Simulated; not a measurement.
CrAgS2:

```
Ag Cr S
1.0
     1.74870    1.00961    6.82700
    -1.74870    1.00961    6.82700
     0.00000   -2.01922    6.82700
Ag Cr S
1 1 2
Direct
  0.84400 0.84400 0.84400
  0.00000 0.00000 0.00000
  0.26590 0.26590 0.26590
  0.72870 0.72870 0.72870
```

- Program: an electronic-structure code
- Task: relaxation of cell and atoms
- Functional: PBEsol
- Potentials or basis: built-in PAW
- Cutoff: 420 eV (not typed: the program's choice for these potentials)
- k mesh: 9 × 9 × 9
- Occupations: fermi-dirac, width 0.05 eV
- Spin: collinear spin, ferromagnetic start
- Starting moments: [0.0, 3.0, 0.0, 0.0] μB

At the start: volume 18.08 Å³/atom.

Q: Where does the relaxation end?

A: It ends after 5 steps and the volume is 17.44 Å³/atom (-3.6 %); space group R3m (No. 160, to 0.05 Å); moment 3.00 μB per cell.

Step by step:
```
step  energy change (eV)  largest force (eV/Å)  volume (Å³)
   1              0.0000                0.5743        72.32
   2             -0.0540                0.1458        70.08
   3             -0.0556                0.0239        69.70
   4             -0.0556                0.0037        69.74
   5             -0.0551                0.0038        69.74
```

Final structure:
```yaml
crystal:
  lattice:
    - [1.73808, 1.00348, 6.66454]
    - [-1.73808, 1.00348, 6.66454]
    - [0.00000, -2.00697, 6.66454]
  atoms:
    - { symbol: Ag, position: [0.84644, 0.84644, 0.84644] }
    - { symbol: Cr, position: [0.99901, 0.99901, 0.99901] }
    - { symbol: S, position: [0.26595, 0.26595, 0.26595] }
    - { symbol: S, position: [0.72720, 0.72720, 0.72720] }
```

Caveat: the plane-wave basis is chosen anew once the cell has moved, so the energies of steps on either side of that aren't comparable; a cell with one magnetic atom can't hold antiferromagnetic order, which such compounds often take; the PAW data sets come from PBE, with cores solved anew for the run's functional, which leaves a small shift of forces and pressure.

Timing: the PBEsol cell relaxation behind this (4 atoms in its input) took 69 s of wall time on 2 threads of Arm Neoverse V2, with a peak memory of 0.55 GiB. The command was `dft run input.yaml --threads 2 --pin off --max-ram 5120MiB --backend cpu --events-out ev --progress --plain --runs-dir out`. The host was shared with other jobs. The program was a development build.
